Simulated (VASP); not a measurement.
Write the native input for VASP 6.6.1 that does the following.

- Task: single point
- Functional: LDA
- Potentials or basis: VASP PAW LDA potentials, release 64 (Si, O)
- Cutoff: 900 eV
- k mesh: 7 × 7 × 5
- Occupations: gaussian, width 0.05 eV
- Spin: no spin polarisation
- Further INCAR settings: ADDGRID = False; ALGO = Normal; EDIFF = 1e-08; NBANDS = 44

The structure of SiO2 (Cristobalite) lies in POSCAR:

```
SiO2
1.0
    4.9820000000      0.0000000000      0.0000000000
    0.0000000000      4.9820000000      0.0000000000
    0.0000000000      0.0000000000      6.9630000000
Si O
4 8
Direct
    0.8162370000      0.1987920000      0.7572000000
    0.7005220000      0.7109030000      0.5028880000
    0.2071490000      0.8124350000      0.2540460000
    0.2793880000      0.3013810000      0.0012930000
    0.1062280000      0.2356920000      0.8285720000
    0.2457680000      0.6138920000      0.0467340000
    0.9023310000      0.7890350000      0.3380620000
    0.7338070000      0.3990410000      0.5768160000
    0.6104800000      0.2399460000      0.9270160000
    0.7397700000      0.8992420000      0.6859670000
    0.3953390000      0.7429820000      0.4416650000
    0.2330260000      0.0997750000      0.1726810000
```

The cell isn't the ideal one: grid = ENCUT=900 k=7x7x5 ISMEAR=0 SIGMA=0.05 PREC=Accurate EDIFF=1e-08 LREAL=False ADDGRID=False LASPH=True; atoms moved at random, drawn with an rms of 0.1 Å.

One way to write it, as run:

INCAR

```
PREC = Accurate
ENCUT = 900
EDIFF = 1E-8
ISMEAR = 0
SIGMA = 0.05
LREAL = F
LASPH = T
NELM = 100
ALGO = Normal
ISIF = 2
LWAVE = F
LCHARG = F
NBANDS = 44
ADDGRID = F
```

KPOINTS

```
regular mesh
0
Gamma
  7 7 5
```

Potentials or basis: VASP PAW LDA potentials, release 64 (Si, O).

Run with:

```bash
$ cat potpaw_LDA.64/Si/POTCAR potpaw_LDA.64/O/POTCAR > POTCAR
$ mpirun -np 1 vasp_std > vasp.out
```

Results of the run:

The pressure is 1.7 GPa. The largest force is 5.966 eV/Å. The band gap on the k mesh is 5.01 eV, direct.

Caveat: an odd mesh through Γ misses points on the zone boundary, where band edges often lie; the cell was measured hot, at 340 K.

It took 24 min on 1 thread of Intel(R) Xeon(R) 6975P-C (Granite Rapids) (shared host), peak memory 1.4 GiB.
